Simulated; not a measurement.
Relax this structure to zero stress and force, keeping its symmetry:

```cif
data_structure
_symmetry_space_group_name_H-M 'P4/nmm:1'
_symmetry_Int_Tables_number 129
_cell_length_a 4.5656
_cell_length_b 4.5656
_cell_length_c 10.5641
_cell_angle_alpha 90.000
_cell_angle_beta 90.000
_cell_angle_gamma 90.000
_cell_volume 220.21
loop_
_atom_site_label
_atom_site_type_symbol
_atom_site_symmetry_multiplicity
_atom_site_Wyckoff_symbol
_atom_site_fract_x
_atom_site_fract_y
_atom_site_fract_z
_atom_site_occupancy
Ca1 Ca 2 c 0.00000 0.50000 0.74663 1
Mn1 Mn 2 a 0.00000 0.00000 0.00000 1
Bi1 Bi 2 b 0.00000 0.00000 0.50000 1
Bi2 Bi 2 c 0.00000 0.50000 0.15823 1
```

Computed with an electronic-structure code, DFT PBE+D3(BJ), scalar-relativistic, plane waves, PAW.

Cutoff 420 eV; k points 8×8×4 on the computed 8-atom cell (Γ-centred); Gaussian smearing, width 0.10 eV; collinear spin from starting moments 0 0 4.12 4.12 0 0 0 0 μB.

Question: What does it relax to?

Answer: The volume goes down by 1.68 Å³/atom to 25.84 Å³/atom, and the energy falls by 12.8 meV/atom. The cell ends with a moment of 7.27 μB (only this magnetic start was tried). Final structure:
```cif
data_structure
_symmetry_space_group_name_H-M 'P 1'
_symmetry_Int_Tables_number 1
_cell_length_a 4.5067
_cell_length_b 4.5067
_cell_length_c 10.1789
_cell_angle_alpha 90.000
_cell_angle_beta 90.000
_cell_angle_gamma 90.000
_cell_volume 206.73
loop_
_atom_site_label
_atom_site_type_symbol
_atom_site_fract_x
_atom_site_fract_y
_atom_site_fract_z
_atom_site_occupancy
Ca1 Ca 0.00000 0.50000 0.74965 1
Ca2 Ca 0.50000 0.00000 0.25035 1
Mn1 Mn 0.00000 0.00000 0.00000 1
Mn2 Mn 0.50000 0.50000 0.00000 1
Bi1 Bi 0.00000 0.00000 0.50000 1
Bi2 Bi 0.50000 0.50000 0.50000 1
Bi3 Bi 0.00000 0.50000 0.16172 1
Bi4 Bi 0.50000 0.00000 0.83828 1
```

The state reached may not be the lowest one. Spin-orbit coupling is left out, which matters for the bands of heavy elements. The program reads another magnetic order as possibly lower. Only parallel moments were tried here. An atom lies near a switch of its D3 coefficient C6 between reference coordination numbers, so the dispersion energy changes steeply there and can make or shift the minimum.

Cost: 1 run of about 9.4 core-minutes, on Arm Neoverse V2 (shared hosts).